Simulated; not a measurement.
# Epitaxial strain in LiPb: moduli and critical thickness

Theory: DFT PBEsol, scalar-relativistic, plane waves, PAW. (420 eV cutoff, 14×14×14 k-mesh, Gaussian smearing of 0.10 eV, no spin polarisation)

Starting point, cell and atoms relaxed:

```
Li Pb
1.0
     3.51509    0.00000    0.00000
     0.00000    3.51509    0.00000
     0.00000    0.00000    3.51509
Li Pb
1 1
Direct
  0.50000 0.50000 0.50000
  0.00000 0.00000 0.00000
```

The a-b plane is strained alike in both directions, as on a substrate, while c and the atoms relax within the symmetry that the strain leaves. Stress is positive in compression; energies are free energies at the smearing used, per atom. In a metal the modulus and the response of c depend on the k mesh and the smearing, and in simple metals such as Al they can be off by tens of per cent.

Spin–orbit coupling is left out, which can shift energies with elements as heavy as these.

```tsv
strain (%)	c (Å)	σ in plane (GPa)	ΔE (meV/atom)
-4.5	3.7319	2.09	15.83
-3.0	3.6169	1.82	7.74
-1.5	3.5532	0.97	1.71
+0.0	3.5151	-0.08	0.00
+1.5	3.4718	-1.01	2.07
+3.0	3.4342	-1.80	7.89
+4.5	3.3974	-2.42	16.69
```

Task: Get the biaxial modulus twice, from the stresses and from the energies of the innermost pair.

Result: From stress: M = −Δσ/Δε = (0.97 − (-1.01)) / 0.030 = 66 GPa. Two in-plane directions each store σε/2, so the energy density is Mε²: M = (mean ΔE)/(V ε²) = 1.89 meV / (21.716 Å³ × 0.015²) × 0.16022 GPa Å³/meV = 62 GPa. The two differ by 6 %: energies of a few meV carry noise.

Task: How well does Mε², with M from the stresses, predict the outermost points?

Result: 18.1 meV predicted against 15.8 computed at -4.5 %; 18.1 meV predicted against 16.7 computed at +4.5 %. The departures hold terms beyond second order and the noise of the energies.

Task: How does c respond, and up to what thickness can a film with 1 % or 2 % misfit stay coherent on a thick substrate?

Result: c answers with ε_c = −0.77 ε. In an isotropic solid that ratio is 2ν/(1 − ν), so ν = r/(2 + r) = 0.28. A film of thickness h stores Mε²h per area, 6.6 mJ/m² per nm at 1 %. The Matthews–Blakeslee balance for pure edge misfit dislocations, h = b/(8πf(1 + ν)) × (ln(h/b) + 1), with b taken as the in-plane vector a = 3.52 Å, solved by iteration, gives 3.7 nm at f = 1 % and 1.2 nm at 2 %. This is an isotropic estimate in which the moduli cancel; the real Burgers vector, glide system, anisotropy and slow kinetics can shift it by a factor of a few, mostly upward.

Cost: 7 runs of about 4.2 core-minutes in all, on Arm Neoverse V1 (shared hosts).